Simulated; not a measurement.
The following input was run with an electronic-structure code.

```yaml
crystal:
  lattice:
    - [4.2377999971, 0.0, 0.0]
    - [-2.1188999985, 3.6700424536, 0.0]
    - [0.0, 0.0, 5.18213978]
  atoms:
    - { symbol: Ba, position: [0.0147048752, 0.0231659446, 0.005092491] }
    - { symbol: Ga, position: [0.3333333333, 0.6666666667, 0.5] }
    - { symbol: Si, position: [0.6666666667, 0.3333333333, 0.5] }
basis:
  ecutwfc: 420
kpoints:
  mp_grid: { grid: [12, 12, 8] }
hamiltonian:
  xc: pbesol
scf:
  occupations: { method: gaussian, width: 0.1 }
output:
  forces: true
  stress: true
  eigenvalues: true
  populations: true
```

Launched with
```bash
dft run input.yaml --threads 1 --pin off --max-ram 1331MiB --backend cpu --events-out ev --progress --plain --runs-dir out
```

Theory: DFT PBEsol, scalar-relativistic, plane waves, PAW.

Abridged output:

```
Pseudopotentials: kind: paw
Pseudopotential: Ba, paw, valence charge 10, recommended cutoff 420 eV (normal)
Pseudopotential: Ga, paw, valence charge 13, recommended cutoff 420 eV (normal)
Pseudopotential: Si, paw, valence charge 4, recommended cutoff 420 eV (normal)
Functional definition: PBEsol
Crystal: 3 atoms, lattice volume = 80.597 Å³
Basis set: ecut = 420 eV, 1595 PW (Γ), exchange–correlation on 60×60×72 points (8 copies of the dense FFT grid, shifted against one another)
Bands: 18, of which v1, the nominal top of the filled ones, is band 14 counted from 1 (13 counted from 0)
Symmetry: 1 space group operations
Space group: P1 (ITA 1), of the structure as read, at distance tolerance 4.3e-5 Å
k-points: 580 of 1152 (time reversal used)
Initial density: superposition of atomic densities (neutral atoms: chi_scale 0, normalization atom), corrected by the library's trained network
Initial wavefunctions: pseudopotential atomic-orbital guess
Functional: x = pbesol(κ = 0.804, μ = 0.12345679), c = pbesol(β = 0.046)
SCF iter   1: F=—  HF=-10228.805490 eV  |F-HF|=—  |Δ(HF+E_count)|=         —  Δρ=3.63e-3  dr2=2.95e-2  ethr=1.77e-3  ⟨swp⟩=7.5  Hψ=63100  notcnv=0
SCF iter   2: F=—  HF=-10228.799284 eV  |F-HF|=—  |Δ(HF+E_count)|=   6.21e-3  Δρ=2.26e-3  dr2=1.39e-2  ethr=1.09e-4  ⟨swp⟩=1.0  Hψ=15085  notcnv=0
SCF iter   3: F=—  HF=-10228.795735 eV  |F-HF|=—  |Δ(HF+E_count)|=   3.55e-3  Δρ=5.22e-4  dr2=5.05e-4  ethr=5.14e-5  ⟨swp⟩=2.0  Hψ=12856  notcnv=0
SCF iter   4: F=—  HF=-10228.795669 eV  |F-HF|=—  |Δ(HF+E_count)|=   6.53e-5  Δρ=3.59e-4  dr2=1.43e-4  ethr=1.87e-6  ⟨swp⟩=2.0  Hψ=17503  notcnv=0
SCF iter   5: F=—  HF=-10228.795629 eV  |F-HF|=—  |Δ(HF+E_count)|=   4.06e-5  Δρ=1.64e-4  dr2=4.02e-5  ethr=5.30e-7  ⟨swp⟩=2.0  Hψ=13262  notcnv=0
SCF iter   6: F=—  HF=-10228.795612 eV  |F-HF|=—  |Δ(HF+E_count)|=   1.66e-5  Δρ=4.35e-5  dr2=2.68e-6  ethr=1.49e-7  ⟨swp⟩=2.0  Hψ=17697  notcnv=0  defer=53
SCF iter   7: F=—  HF=-10228.795611 eV  |F-HF|=—  |Δ(HF+E_count)|=   5.25e-7  Δρ=1.06e-5  dr2=2.19e-7  ethr=9.92e-9  ⟨swp⟩=2.1  Hψ=16818  notcnv=0  defer=53
SCF iter   8: F=-10228.795611 eV  HF=-10228.795611 eV  |F-HF|=1.04e-10  |Δ(HF+E_count)|=   1.27e-8  Δρ=2.69e-6  dr2=9.47e-9  ethr=3.70e-10  ⟨swp⟩=6.1  Hψ=51331  notcnv=0
SCF 1 converged in 8 iterations: F = -10228.795611 eV  dr2 = 9.47e-9
SCF converged after 8 iterations
Free energy (F): -10228.795611 eV
Harris-Foulkes:  -10228.795611 eV  (|F-HF|=1.04e-10)
Internal energy: -10228.789485 eV  (E = F + TS)
E sigma→0 (E₀):  -10228.792548 eV
Entropy (-TS):   -0.006126 eV (-2.042 meV/atom)
Fermi energy:    8.498171 eV
--- Per-component energies (eV) ---
  E_band       = -87.569430
  E_kinetic    = 324.263816
  E_local      = -2536.117070  (includes V_loc(G=0)·N_el)
  E_nonlocal   = 507.785764
  E_hartree    = 1152.275321
  E_xc         = -290.408289
  E_vxc        = -241.010866  (∫ρ·V_xc dr)
  E_paw        = -7586.650665  (= ΣΔE_a)
  E_vpaw       = -447.042872  (= ΣTr[D̂ρ^β])
  E_aug_tail   = -0.000110  (compensation charges beyond the density's cutoff)
  E_ewald      = -1800.984223
  E_core_change = 1.045972  (= ΣΔE_core)
  E_smearing   = -0.006126  (= −TS)
--- Forces (eV/Å), atoms counted from 1 ---
  atom   1  Ba    -0.03131511    -0.20102861    -0.07616724
  atom   2  Ga     0.01482216     0.10855365     0.03571152
  atom   3  Si     0.01649346     0.09247867     0.04045401
--- Stress (GPa, compression-positive) ---
       -1.560614      -0.013833       0.008674
       -0.013833      -1.424685       0.055382
        0.008674       0.055382      -2.369557
  P = ⅓ Tr σ = -1.7850 GPa (-17.850 kbar)
--- Band table (eV; the first three rows and the last of 580) ---
  k-point 0: bands = ["-19.2756", "-6.3123", "-6.3117", "-6.2965", "-6.2404", "-6.2364", "-4.6298", "-4.2237", "-4.2185", "-1.3870", "6.9210", "7.4938", "7.4945", "8.1653", "8.5714", "11.3392", "11.4250", "12.2328"]
  k-point 1: bands = ["-19.2751", "-6.3119", "-6.3114", "-6.2965", "-6.2410", "-6.2368", "-4.6872", "-4.2219", "-4.2173", "-1.2628", "6.4365", "7.5301", "7.5322", "8.5920", "8.6515", "10.9832", "11.0503", "11.9598"]
  k-point 2: bands = ["-19.2737", "-6.3110", "-6.3106", "-6.2964", "-6.2427", "-6.2378", "-4.8140", "-4.2177", "-4.2146", "-0.9625", "5.6893", "7.6223", "7.6314", "8.7205", "9.3767", "10.5119", "10.5453", "11.4394"]
  k-point 579: bands = ["-19.2150", "-6.3319", "-6.2831", "-6.2616", "-6.2528", "-6.2493", "-4.8613", "-4.6133", "-4.3497", "0.3563", "2.5155", "6.0796", "7.1136", "7.9104", "9.4926", "11.6513", "12.3827", "13.9464"]
--- Löwdin populations: 3 sites ---
  site symbol q [e]
     0     Ba      8.2674
     1     Ga     13.8554
     2     Si      4.4665
  spilling = 0.015212 (of n_electrons = 27.000000)
```

The calculation finished and met its thresholds.

The PBEsol single point behind this (3 atoms in its input) took 51 s of wall time on one thread (processor not recorded). The program was a development build.
